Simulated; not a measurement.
# CuPd: the effect of functional

CuPd:

```
Pd Cu
1.0
     1.37240    0.79236    4.27447
    -1.37240    0.79236    4.27447
     0.00000   -1.58471    4.27447
Pd Cu
1 1
Direct
  0.50000 0.50000 0.50000
  0.00000 0.00000 0.00000
```

The cell comes from a database or a generator and needn't be the stable form of this composition.

The cell isn't the ideal one: volume scaled by 1.04.

Alike in all runs:

```yaml
Program: an electronic-structure code
Task: single point
Potentials_or_basis: built-in PAW
k_mesh: 11 × 11 × 11
Occupations: fermi-dirac, width 0.05 eV
Spin: no spin polarisation
```

```tsv
functional	cutoff	pressure (GPa)
LDA	420 eV (not typed: the program's choice for these potentials)	-15.2
PBEsol	420 eV (not typed: the program's choice for these potentials)	-9.8
r2SCAN	500 eV (not typed: the program's choice for these potentials)	?
```

Q: What does the run with functional r2SCAN give?

A: Pressure -6.6 GPa.

Caveats: the PAW data sets come from PBE, with cores solved anew for the run's functional, which leaves a small shift of forces and pressure.

Wall-clock times with 2 atoms in the input: LDA single point, 7.8 s; PBEsol single point, 8.5 s; r2SCAN single point, 10 s. They ran on one thread of Intel Xeon at 2.3 GHz. The times give a sense of scale, and aren't a controlled comparison. The hosts were shared, and the program was a development build.
